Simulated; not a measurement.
Space group P6_3/mmc (No. 194). a = 4.210 Å, b = 4.210 Å, c = 10.252 Å, α = 90.00°, β = 90.00°, γ = 120.00°
| atom | site | symmetry | x | y | z |
| --- | --- | --- | --- | --- | --- |
| K | 2a | -3m. | 0.0000 | 0.0000 | 0.0000 |
| Zn | 2d | -6m2 | 0.3333 | 0.6667 | 0.7500 |
| As | 2c | -6m2 | 0.3333 | 0.6667 | 0.2500 |

Equation of state of this KZnAs structure (not necessarily the ground state), with shape and atoms relaxed at each volume where symmetry leaves them free. Level of theory: DFT r2SCAN, scalar-relativistic, plane waves, PAW.

Cutoff 500 eV; k points 9×9×4 on the computed 6-atom cell (Γ-centred); Gaussian smearing, width 0.02 eV; no spin polarisation.

```json
{"V (Å³/atom)": "24.657", "E − E(largest V) (meV/atom)": "1.88", "P (GPa)": "2.23", "gap on mesh (eV)": "1.07"}
{"V (Å³/atom)": "25.444", "E − E(largest V) (meV/atom)": "-6.02", "P (GPa)": "1.03", "gap on mesh (eV)": "0.95"}
{"V (Å³/atom)": "26.231", "E − E(largest V) (meV/atom)": "-8.48", "P (GPa)": "0.00", "gap on mesh (eV)": "0.84"}
{"V (Å³/atom)": "27.018", "E − E(largest V) (meV/atom)": "-6.25", "P (GPa)": "-0.88", "gap on mesh (eV)": "0.74"}
{"V (Å³/atom)": "27.805", "E − E(largest V) (meV/atom)": "0.00", "P (GPa)": "-1.64", "gap on mesh (eV)": "0.64"}
```

Problem. Fit a third-order Birch–Murnaghan equation to E(V).

Solution. V0 = 26.23 Å³/atom, B0 = 32 GPa, B0' = 4.1.

Wall times with 6 atoms in the input, where recorded: r2SCAN cell relaxation, 2.1 min; r2SCAN fixed-volume relaxation (4 runs), 2.1 to 2.2 min each. They ran on one thread (processor not recorded). Each time covers all that its run computed. The program was a development build.
